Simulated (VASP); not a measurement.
# GeF4 (I-43m) in VASP: further runs

Runs on GeF4. Level: PBE+D3(BJ). Tasks: single point, relaxation of cell and atoms.

Program: VASP 6.6.1. These are calculated values, not measurements. Logs are shortened: lines on timing, memory, paths and dates and some standing lists are left out, and cuts for length are marked.

**1. The crystal as given**

It takes space group I-43m (No. 217, cubic). Conventional cell: a = 5.586 Å, b = 5.586 Å, c = 5.586 Å, α = 90.00°, β = 90.00°, γ = 90.00°. Ge (site symmetry -43m) has 4 F at 1.71 Å as nearest neighbours. Around F (site symmetry 3m) lie 1 Ge at 1.71 Å.

The cell comes from a database or a generator and needn't be the stable form of this composition.

**2. Single point, PBE+D3(BJ)**

Contents of INCAR:

```
SYSTEM = GeF4
PREC = Accurate
ENCUT = 520
EDIFF = 1E-6
ISMEAR = 0
SIGMA = 0.02
LREAL = .False.
LASPH = .True.
NELM = 100
ALGO = Normal
ISIF = 2
LWAVE = .False.
LCHARG = .False.
GGA = PE
IVDW = 12
NBANDS = 29
```

Contents of KPOINTS:

```
regular mesh
0
Gamma
  6 6 6
  0 0 0
```

Contents of POSCAR:

```
GeF4
1.0
   -2.7932466251      2.7932466251      2.7932466251
    2.7932466251     -2.7932466251      2.7932466251
    2.7932466251      2.7932466251     -2.7932466251
Ge F
1 4
Direct
    0.0000000000      0.0000000000      0.0000000000
    0.0000000000      0.6459376541      0.0000000000
    0.3540623459      0.3540623459      0.3540623459
    0.0000000000      0.0000000000      0.6459376541
    0.6459376541      0.0000000000      0.0000000000
```

Potentials or basis: VASP PAW PBE potentials, release 64 (Ge_d, F).

The run is started by

```sh
$ cat potpaw_PBE.64/Ge_d/POTCAR potpaw_PBE.64/F/POTCAR > POTCAR
$ mpirun -np 1 vasp_std > vasp.out
```

OUTCAR:

```text
SYSTEM = GeF4
   PREC = Accurate
   ENCUT = 520
   EDIFF = 1E-6
   ISMEAR = 0
   LREAL = .False.
   LASPH = .True.
   NELM = 100
   ISIF = 2
   GGA = PE
   IVDW = 12
 IVDW          = 12

 ion  position               nearest neighbor table
   1  0.000  0.000  0.000-   2 1.71   3 1.71   4 1.71   5 1.71
   2  0.000  0.646  0.000-   1 1.71
   3  0.354  0.354  0.354-   1 1.71
   4  0.000  0.000  0.646-   1 1.71
   5  0.646  0.000  0.000-   1 1.71

  LATTYP: Found a body centered cubic cell.
 ALAT       =     5.5864932502

  Lattice vectors:

 A1 = (  -2.7932466251,   2.7932466251,   2.7932466251)
 A2 = (   2.7932466251,  -2.7932466251,   2.7932466251)
 A3 = (   2.7932466251,   2.7932466251,  -2.7932466251)

Analysis of symmetry for initial positions (statically):
=====================================================================
 Subroutine PRICEL returns:
 Original cell was already a primitive cell.

 Routine SETGRP: Setting up the symmetry group for a
 body centered cubic supercell.

 Subroutine GETGRP returns: Found 24 space group operations
 (whereof 24 operations were pure point group operations)
 out of a pool of 48 trial point group operations.

The static configuration has the point symmetry T_d .

Analysis of symmetry for dynamics (positions and initial velocities):
=====================================================================
 Subroutine PRICEL returns:
 Original cell was already a primitive cell.

 Routine SETGRP: Setting up the symmetry group for a
 body centered cubic supercell.

 Subroutine GETGRP returns: Found 24 space group operations
 (whereof 24 operations were pure point group operations)
 out of a pool of 48 trial point group operations.

The dynamic configuration has the point symmetry T_d .

 Subroutine INISYM returns: Found 24 space group operations
 (whereof 24 operations are pure point group operations),
 and found     1 'primitive' translations

----------------------------------------------------------------------------------------

                                     Primitive cell

  volume of cell :      87.1742

  direct lattice vectors                    reciprocal lattice vectors
    -2.793246625  2.793246625  2.793246625     0.000000000  0.179003170  0.179003170
     2.793246625 -2.793246625  2.793246625     0.179003170  0.000000000  0.179003170
     2.793246625  2.793246625 -2.793246625     0.179003170  0.179003170  0.000000000

  length of vectors
     4.838045073  4.838045073  4.838045073     0.253148710  0.253148710  0.253148710

  position of ions in fractional coordinates (direct lattice)
     0.000000000  0.000000000  0.000000000
     0.000000000  0.645937654  0.000000000
     0.354062346  0.354062346  0.354062346
     0.000000000  0.000000000  0.645937654
     0.645937654  0.000000000  0.000000000

  ion indices of the primitive-cell ions
   primitive index   ion index
                 1           1
                 2           2
                 3           3
                 4           4
                 5           5

----------------------------------------------------------------------------------------

 KPOINTS: regular mesh

Automatic generation of k-mesh.
 Grid dimensions read from file:
 generate k-points for:    6    6    6

 Generating k-lattice:

  Cartesian coordinates                     Fractional coordinates (reciprocal lattice)
     0.000000000  0.029833862  0.029833862     0.166666667  0.000000000  0.000000000
     0.029833862  0.000000000  0.029833862     0.000000000  0.166666667  0.000000000
     0.029833862  0.029833862  0.000000000     0.000000000  0.000000000  0.166666667

  Length of vectors
     0.042191452  0.042191452  0.042191452

  Shift w.r.t. Gamma in fractional coordinates (k-lattice)
     0.000000000  0.000000000  0.000000000

 Subroutine IBZKPT returns following result:
 ===========================================

 Found     16 irreducible k-points:

 Following reciprocal coordinates:
            Coordinates               Weight
  0.000000  0.000000  0.000000      1.000000
  0.166667  0.000000  0.000000     12.000000
  0.333333  0.000000  0.000000     12.000000
  0.500000  0.000000  0.000000      6.000000
  0.166667  0.166667  0.000000     24.000000
  0.333333  0.166667 -0.000000     48.000000
[... 8 lines left out ...]
  0.500000  0.500000  0.333333     12.000000
  0.500000  0.500000  0.500000      1.000000
   k-points           NKPTS =     16   k-points in BZ     NKDIM =     16   number of bands    NBANDS=     29
   number of dos      NEDOS =    301   number of ions     NIONS =      5
   total plane-waves  NPLWV =  46656
   dimension x,y,z NGX =    36 NGY =   36 NGZ =   36
   dimension x,y,z NGXF=    72 NGYF=   72 NGZF=   72
   ions per type =               1   4
   NGX,Y,Z   is equivalent  to a cutoff of  12.37, 12.37, 12.37 a.u.
   NGXF,Y,Z  is equivalent  to a cutoff of  24.74, 24.74, 24.74 a.u.
 SYSTEM =  GeF4
   PREC   = accura    normal or accurate (medium, high low for compatibility)
   ISTART =      0    job   : 0-new  1-cont  2-samecut
   ICHARG =      2    charge: 1-file 2-atom 10-const
   ISPIN  =      1    spin polarized calculation?
   LNONCOLLINEAR =      F non collinear calculations
   LSORBIT =      F    spin-orbit coupling
   LASPH  =      T    aspherical Exc in radial PAW
   ENCUT  =  520.0 eV  38.22 Ry    6.18 a.u.   9.00  9.00  9.00*2*pi/ulx,y,z
   NELM   =    100;   NELMIN=  2; NELMDL= -5     # of ELM steps
   EDIFF  = 0.1E-05   stopping-criterion for ELM
   LREAL  =      F    real-space projection
   EDIFFG = 0.1E-04   stopping-criterion for IOM
   NSW    =      0    number of steps for IOM
   IBRION =     -1    ionic relax: 0-MD 1-quasi-New 2-CG
   NFREE  =      0    steps in history (QN), initial steepest desc. (CG)
   ISIF   =      2    stress and relaxation
   ISYM   =      2    0-nonsym 1-usesym 2-fastsym
   POTIM  = 0.5000    time-step for ionic-motion
   TEBEG  =    0.0;   TEEND  =   0.0 temperature during run
   PSTRESS=    0.0 pullay stress
   NELECT =      42.0000    total number of electrons
   NUPDOWN=      -1.0000    fix difference up-down
   EMIN   =  10.00;   EMAX   =-10.00  energy-range for DOS
   EFERMI =   0.00;   METHOD = LEGACY
   ISMEAR =     0;   SIGMA  =   0.02  broadening in eV -4-tet -1-fermi 0-gaus
   EFERMI_NEDOS =   21; number of points for ismear=-14 and -15
   IALGO  =     38    algorithm
   IMIX   =      4    mixing-type and parameters
     AMIX     =   0.40;   BMIX     =  1.00
     AMIX_MAG =   1.60;   BMIX_MAG =  1.00
  volume/ion in A,a.u.               =      17.43       117.66
  Fermi-wavevector in a.u.,A,eV,Ry     =   1.283400  2.425274 22.410362  1.647115
  Thomas-Fermi vector in A             =   2.415655
   LORBIT       =      0    0 simple, 1 ext, 2 COOP (PROOUT), +10 PAW based schemes
   GGA     = PE    functional components
   LHFCALC =     F    Hartree Fock is set to
   AEXX    =    0.0000 exact exchange contribution
   IVDW    =    12    specifies the selected vdW correction
   LEPSILON=     F    determine dielectric tensor
   LRPA    =     F    only Hartree local field effects (RPA)
 non-spin polarized calculation
 Gauss-broadening in eV      SIGMA  =   0.02
  energy-cutoff  :      520.00
  volume of cell :       87.17
 maximum number of plane-waves:      2382
   NGX = 17   NGY = 17   NGZ = 17

 number of electron      42.0000015 magnetization

 Free energy of the ion-electron system (eV)
  ---------------------------------------------------
  ext. energy  EPLUGINS =         0.00000000
  ---------------------------------------------------
  free energy    TOTEN  =       -23.39122642 eV

  energy without entropy =      -23.39122642  energy(sigma->0) =      -23.39122642

 E-fermi :  -4.5587     XC(G=0):  -7.7920

 val. band max:       -4.7139414633   @ k =   0.5000   0.5000   0.5000
 cond. band min:       0.7219442104   @ k =   0.0000   0.0000   0.0000
 fundamental gap:      5.4358856737
 Fermi energy:        -4.5586959369

 k-point     1 :       0.0000    0.0000    0.0000
  band No.  band energies     occupation
      1     -27.2416      2.00000
      2     -27.2416      2.00000
      3     -27.2416      2.00000
      4     -26.4914      2.00000
      5     -26.4914      2.00000
      6     -25.6517      2.00000
[... 21 lines left out ...]
     28      10.5157      0.00000
     29      13.0547      0.00000

 k-point     2 :       0.1667    0.0000    0.0000
  band No.  band energies     occupation
      1     -27.2418      2.00000
      2     -27.2413      2.00000
      3     -27.2410      2.00000
      4     -26.4915      2.00000
      5     -26.4915      2.00000
      6     -25.6198      2.00000
[... 21 lines left out ...]
     28      10.5220      0.00000
     29      12.4100      0.00000

 k-point     3 :       0.3333    0.0000    0.0000
  band No.  band energies     occupation
      1     -27.2422      2.00000
      2     -27.2408      2.00000
      3     -27.2397      2.00000
      4     -26.4916      2.00000
      5     -26.4916      2.00000
      6     -25.5514      2.00000
[... 21 lines left out ...]
     28      10.4699      0.00000
     29      11.9713      0.00000

 k-point     4 :       0.5000    0.0000    0.0000
  band No.  band energies     occupation
      1     -27.2425      2.00000
      2     -27.2407      2.00000
      3     -27.2389      2.00000
      4     -26.4917      2.00000
      5     -26.4916      2.00000
      6     -25.5148      2.00000
[... 341 lines left out ...]
     28      10.9376      0.00000
     29      12.2651      0.00000

 k-point    15 :       0.5000    0.5000    0.3333
  band No.  band energies     occupation
      1     -27.2397      2.00000
      2     -27.2392      2.00000
      3     -27.2388      2.00000
      4     -26.4919      2.00000
      5     -26.4919      2.00000
      6     -25.4209      2.00000
[... 21 lines left out ...]
     28      10.8096      0.00000
     29      12.3177      0.00000

 k-point    16 :       0.5000    0.5000    0.5000
  band No.  band energies     occupation
      1     -27.2388      2.00000
      2     -27.2388      2.00000
      3     -27.2388      2.00000
      4     -26.4920      2.00000
      5     -26.4920      2.00000
      6     -25.3865      2.00000
[... 21 lines left out ...]
     28      11.7728      0.00000
     29      12.5383      0.00000

------------------------ aborting loop because EDIFF is reached ----------------------------------------

 Edisp (eV)   -0.29452

 E8    (eV) :    -0.0922

  FORCE on cell =-STRESS in cart. coord.  units (eV):
  Direction    XX          YY          ZZ          XY          YZ          ZX
  --------------------------------------------------------------------------------------
  -------------------------------------------------------------------------------------
  Total       0.02611     0.02611     0.02611    -0.00000     0.00000     0.00000
  in kB       0.47987     0.47987     0.47987    -0.00000     0.00000     0.00000
  external pressure =        0.48 kB  Pullay stress =        0.00 kB

 VOLUME and BASIS-vectors are now :
 -----------------------------------------------------------------------------
  energy-cutoff  :      520.00
  volume of cell :       87.17
      direct lattice vectors                 reciprocal lattice vectors
    -2.793246625  2.793246625  2.793246625     0.000000000  0.179003170  0.179003170
     2.793246625 -2.793246625  2.793246625     0.179003170  0.000000000  0.179003170
     2.793246625  2.793246625 -2.793246625     0.179003170  0.179003170  0.000000000

 POSITION                                       TOTAL-FORCE (eV/Angst)
 -----------------------------------------------------------------------------------
      0.00000      0.00000      0.00000         0.000000     -0.000000     -0.000000
      1.80426     -1.80426      1.80426        -0.056840      0.056840     -0.056840
      0.98898      0.98898      0.98898         0.056840      0.056840      0.056840
      1.80426      1.80426     -1.80426        -0.056840     -0.056840      0.056840
     -1.80426      1.80426      1.80426         0.056840     -0.056840     -0.056840
 -----------------------------------------------------------------------------------
    total drift:                               -0.000033     -0.000033     -0.000051

  FREE ENERGIE OF THE ION-ELECTRON SYSTEM (eV)
  ---------------------------------------------------
  free  energy   TOTEN  =       -23.6857459155 eV

  energy  without entropy=      -23.6857459155  energy(sigma->0) =      -23.68574592
```

Wall time 15 s (1 thread of Intel Xeon 6975P-C (Granite Rapids), shared host); peak memory 0.21 GiB.

Results:

```
Free energy                : -23.6857 eV
Pressure                   : 0.0 GPa
Largest force              : 0.098 eV/Å
Band gap on the k mesh     : 5.44 eV, indirect (least direct gap 5.82 eV)
Dispersion energy per atom : -0.059 eV
```

Forces on the atoms (eV/Å):
```
Ge   0.000  0.000  0.000
F   -0.057  0.057 -0.057
F    0.057  0.057  0.057
F   -0.057 -0.057  0.057
F    0.057 -0.057 -0.057
```

[end of part 1 of 2]
